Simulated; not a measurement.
SnSe: energy less free atoms and pressure against volume scale

All results are calculated. Periodic Kohn-Sham DFT of a crystal at fixed atoms, scaled to volume_scale times the given cell; pressure positive in compression, energy less spherical unpolarised free atoms, largest_vzz the field gradient of largest size among the nuclei.

The cell before it is scaled or strained (space group Fm-3m, No. 225):
```
SnSe
1.0
      0.0000     3.0100     3.0100
      3.0100     0.0000     3.0100
      3.0100     3.0100     0.0000
Sn Se
1 1
Direct
  0.00000 0.00000 0.00000
  0.50000 0.50000 0.50000
```

Settings of every row: method all-electron LAPW; functional PBE; relativity scalar; k mesh 7x7x7; filling fermi-dirac; smearing width 0.01 eV; basis error target 0.5 meV/atom; nucleus gaussian.

Atom start moment: 0 on all atoms.

```
row  volume scale  V (Å³/atom)  energy less free atoms (eV/atom)  pressure (GPa)
  1          0.95       25.907                           -4.0744           3.975
  2         0.975       26.589                           -4.0878           2.371
  3             1       27.271                           -4.0948           0.964
  4         1.025       27.953                                 ?               ?
  5          1.05       28.634                           -4.0927          -1.354
```

Question: what energy less free atoms and pressure should row 4 give?

Worked fit of energy less free atoms. Take u = (V_r/V)^(2/3) − 1 with V_r = 26.93 Å³ an atom, which is twice the finite (Eulerian) strain; such expansions in the strain, on which the Birch-Murnaghan equation of state is built, carry the rest volume and the bulk modulus. The shown rows have u = 0.02615, 0.00853, -0.00835, -0.04008. Least squares give energy less free atoms = −4.09204 + 0.4146 × u + 9.937 × u² eV/atom; a straight line predicts inner rows, each left out in turn, worse (root mean square 0.0068 against 3.3e-05 eV/atom). All shown rows lie on it to the printed digit. Its lowest point lies at u = -0.0209, or V = 27.8 Å³ an atom, and the curvature there gives the bulk modulus at fixed shape and fractions, B = (4/9)(1 + u)² E″(u)/V = 48.8 GPa. The withheld row has u = -0.02455, so the fit gives −4.09204 + 0.4146 × (-0.02455) + 9.937 × (-0.02455)² = -4.0962 eV/atom.

The calculation gave -4.0962 eV/atom. The fit meets it to the printed digit.

Worked fit of pressure. Take u = (V_r/V)^(2/3) − 1 with V_r = 26.93 Å³ an atom, which is twice the finite (Eulerian) strain; such expansions in the strain, on which the Birch-Murnaghan equation of state is built, carry the rest volume and the bulk modulus. The shown rows have u = 0.02615, 0.00853, -0.00835, -0.04008. Least squares give pressure = 1.6448 + 83.455 × u + 215.56 × u² GPa; a straight line predicts inner rows, each left out in turn, worse (root mean square 0.15 against 0.0027 GPa). The rows lie off it by 0.000, -0.001, 0.001, 0.000. The pressure vanishes at u = -0.0208, or V = 27.79 Å³ an atom, and there the bulk modulus at fixed shape and fractions is B = −V dP/dV = (2/3)(1 + u) dP/du = 48.6 GPa. The withheld row has u = -0.02455, so the fit gives 1.6448 + 83.455 × (-0.02455) + 215.56 × (-0.02455)² = -0.274 GPa.

The calculation gave -0.271 GPa. The fit lies 0.003 GPa (1.1 % of the value, 0.056 % of the column's range) below it; its largest miss of a shown row is 0.001 GPa.

Cost: 5 timed runs behind this (inputs of 2 atoms) needed 2.5 to 4.8 s of wall time each (median 2.5 s), on one thread (processor not recorded). The program was a development build.
